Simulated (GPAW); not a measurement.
Crystal: BaC2.

```
Ba C
1.0
    -2.20352    2.20352    3.63449
     2.20352   -2.20352    3.63449
     2.20352    2.20352   -3.63449
Ba C
1 2
Cartesian
  0.0000 0.0000 0.0000
  0.0000 0.0000 3.0020
  0.0000 0.0000 4.2670
```

The cell comes from a database or a generator and needn't be the stable form of this composition.

Base run:

```yaml
Program: GPAW 26.7.0
Functional: PBEsol
Potentials_or_basis: PAW data sets generated in the run's folder for this functional
Cutoff: 800 eV
Basis: pw
k_mesh: 6 × 6 × 6
Occupations: fermi-dirac, width 0.05 eV
Spin: no spin polarisation
```

Its results: band gap on the k mesh 1.53 eV, indirect (least direct gap 2.23 eV); pressure -2.1 GPa; largest force 0.020 eV/Å.

Question: After a change of settings the same cell gave: band gap on the k mesh 1.58 eV, indirect (least direct gap 2.32 eV); pressure -1.9 GPa; largest force 0.012 eV/Å. Which change was it?
A. functional from PBEsol to LDA; potentials or basis from PAW data sets generated in the run's folder for this functional to the program's PAW data sets (release 1.2.1) made for this functional
B. cutoff from 800 eV to 600 eV; k mesh from 6 × 6 × 6 to 7 × 7 × 7
C. functional from PBEsol to r2SCAN; potentials or basis from PAW data sets generated in the run's folder for this functional to GPAW PAW data sets (gpaw-data 1.2.1)

Answer: B.

Caveats: spin-orbit coupling is left out, which moves the levels of the heavy elements; the cutoff is short for stress and forces, so pressures can be off by a GPa or more (some runs); an odd mesh through Γ misses points on the zone boundary, where band edges often lie (some runs).

Wall-clock times with 3 atoms in the input: PBEsol single point (2 runs), 41 to 67 s each; LDA band structure, 76 s; PBEsol band structure, 80 s; r2SCAN band structure, 3.7 min. They ran on one thread of Arm Neoverse V1 or Arm Neoverse V2. The times give a sense of scale, and aren't a controlled comparison. The hosts were shared with other jobs.
